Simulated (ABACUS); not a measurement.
# CdSe (Cadmoselite) (P6_3mc) in ABACUS: a series of runs, part 2 of 2

ABACUS 3.10.1.

### 3 Relaxation of cell and atoms, PBE

INPUT

```
INPUT_PARAMETERS
suffix              CdSe
calculation         cell-relax
basis_type          lcao
pseudo_dir          ./
orbital_dir         ./
symmetry            1
dft_functional      pbe
ecutwfc             100
pseudo_rcut         10
nspin               1
nbands              38
ks_solver           genelpa
smearing_method     fd
smearing_sigma      0.00367493
scf_thr             1e-07
scf_nmax            100
mixing_type         broyden
mixing_beta         0.7
cal_force           1
cal_stress          1
out_mul             1
relax_nmax          60
force_thr_ev        0.01
relax_method        cg
out_stru            1
stress_thr          1
```

STRU

```
ATOMIC_SPECIES
Cd 112.4140 Cd.upf
Se 78.9710 Se.upf

NUMERICAL_ORBITAL
Cd_confined-atom_7au_2s1p1d.orb
Se_confined-atom_7au_1s1p1d.orb

LATTICE_CONSTANT
1.8897261246

LATTICE_VECTORS
4.3000000000 0.0000000000 0.0000000000
-2.1500000000 3.7239092363 0.0000000000
0.0000000000 0.0000000000 7.0200000000

ATOMIC_POSITIONS
Direct

Cd
0.0
2
0.6666666667 0.3333333333 0.5000000000 1 1 1
0.3333333333 0.6666666667 0.0000000000 1 1 1

Se
0.0
2
0.6666666667 0.3333333333 0.8850000000 1 1 1
0.3333333333 0.6666666667 0.3850000000 1 1 1
```

KPT

```
K_POINTS
0
Gamma
6 6 4 0 0 0
```

Potentials or basis: unnamed-code NC PBE, SZ LCAO (the cutoffs set its grid).

Launch:

```console
$ OMP_NUM_THREADS=1 mpirun -np 4 abacus > log
```

running log:

```text
[... set-up lines left out ...]
 LCAO ALGORITHM --------------- ION=   1  ELEC=   1--------------------------------

 Density error is 0.0518421188995
----------------------------------------------------------
     Energy           Rydberg                 eV
----------------------------------------------------------
 E_KohnSham     -1185.4398503081     -16128.7366004569
 E_Harris       -1180.7661035956     -16065.1470141580
 E_Fermi        0.5997025898         8.1593723262
----------------------------------------------------------

 LCAO ALGORITHM --------------- ION=   1  ELEC=   2--------------------------------

 Density error is 0.0119100525109
----------------------------------------------------------
     Energy           Rydberg                 eV
----------------------------------------------------------
 E_KohnSham     -1185.4665714369     -16129.1001600659
 E_Harris       -1183.8202300418     -16106.7005362394
 E_Fermi        0.6569154445         8.9377931493
----------------------------------------------------------

 LCAO ALGORITHM --------------- ION=   1  ELEC=   3--------------------------------

 Density error is 0.00144643030402
----------------------------------------------------------
     Energy           Rydberg                 eV
----------------------------------------------------------
 E_KohnSham     -1185.4693214533     -16129.1375759590
 E_Harris       -1185.0687631844     -16123.6877011210
 E_Fermi        0.6783460017         9.2293708392
----------------------------------------------------------

 LCAO ALGORITHM --------------- ION=   1  ELEC=   4--------------------------------

 Density error is 0.000219935403577
----------------------------------------------------------
     Energy           Rydberg                 eV
----------------------------------------------------------
 E_KohnSham     -1185.4693290112     -16129.1376787890
 E_Harris       -1185.4084075340     -16128.3087995680
 E_Fermi        0.6815586857         9.2730816471
----------------------------------------------------------

 LCAO ALGORITHM --------------- ION=   1  ELEC=   5--------------------------------

 Density error is 5.68110326268e-05
----------------------------------------------------------
     Energy           Rydberg                 eV
----------------------------------------------------------
 E_KohnSham     -1185.4693292678     -16129.1376822805
 E_Harris       -1185.4536924262     -16128.9249321361
 E_Fermi        0.6819076751         9.2778298913
----------------------------------------------------------

 LCAO ALGORITHM --------------- ION=   1  ELEC=   6--------------------------------

 Density error is 3.60071946843e-06
----------------------------------------------------------
     Energy           Rydberg                 eV
----------------------------------------------------------
 E_KohnSham     -1185.4693292712     -16129.1376823262
 E_Harris       -1185.4691484927     -16129.1352227094
 E_Fermi        0.6820525022         9.2798003646
----------------------------------------------------------

 LCAO ALGORITHM --------------- ION=   1  ELEC=   7--------------------------------

 Density error is 3.48083950915e-07
----------------------------------------------------------
     Energy           Rydberg                 eV
----------------------------------------------------------
 E_KohnSham     -1185.4693292712     -16129.1376823266
 E_Harris       -1185.4693328707     -16129.1377313004
 E_Fermi        0.6820539992         9.2798207331
----------------------------------------------------------
[... 999 lines left out ...]
      37       9.902444       0.000000
      38      10.573969       0.000000

[... levels at 15 further k points ...]

 correction force for each atom along direction 1 is 0.001657
 correction force for each atom along direction 2 is -0.000863
 correction force for each atom along direction 3 is -0.000016
------------------------------------------------------------------------------------------
 TOTAL-FORCE (eV/Angstrom)
------------------------------------------------------------------------------------------
                       Cd1         0.0000000000         0.0000000000         0.0063908033
                       Cd2         0.0000000000         0.0000000000         0.0063908033
                       Se1         0.0000000000         0.0000000000        -0.0063908033
                       Se2         0.0000000000         0.0000000000        -0.0063908033
------------------------------------------------------------------------------------------

----------------------------------------------------------------
 TOTAL-STRESS (KBAR)
----------------------------------------------------------------
        -0.4231551394         0.0000000000         0.0000000000
         0.0000000000        -0.4231551394         0.0000000000
         0.0000000000        -0.0000000000         0.1212398693
----------------------------------------------------------------
 TOTAL-PRESSURE: -0.241690 KBAR

 Largest gradient in force is 0.006391 eV/A.
 Threshold is 0.010000 eV/A.

 Largest gradient in stress is 0.423155 kbar.
 Threshold is 1.000000 kbar.

 Relaxation is converged!

 --------------------------------------------
 !FINAL_ETOT_IS -16129.6669617799725529 eV
 --------------------------------------------
```

Hardware: 4 MPI ranks of Intel Xeon Platinum 8259CL at 2.50GHz (Skylake/Cascade Lake), shared host.

The run converged, but some of its settings lie outside the range that counts as converged, so its numbers aren't taken as properties of the crystal.

What came out:

* Free energy: -16129.6670 eV
* Relaxed volume: 33.60 Å³/atom
* Relaxed cell: a = 4.583 Å, b = 4.583 Å, c = 7.388 Å, α = 90.00°, β = 90.00°, γ = 120.00°
* Space group after relaxing (to 0.05 Å): P6_3mc (No. 186)
* Energy gained by relaxing: 132.3 meV/atom
* Ionic steps: 9
* Pressure after relaxing: 0.0 GPa
* Largest force after relaxing: 0.006 eV/Å
* Mulliken charges: Cd +0.83; Se -0.83, -0.82 e

Caveat: the atomic orbitals were generated for these runs and aren't a published set; the volume moved by over 15 %; Mulliken charges move with the basis; the volume moved by +20 % from the deposited cell, more than functionals usually miss; the basis of atomic orbitals isn't converged, which shifts pressures, moduli and gaps.
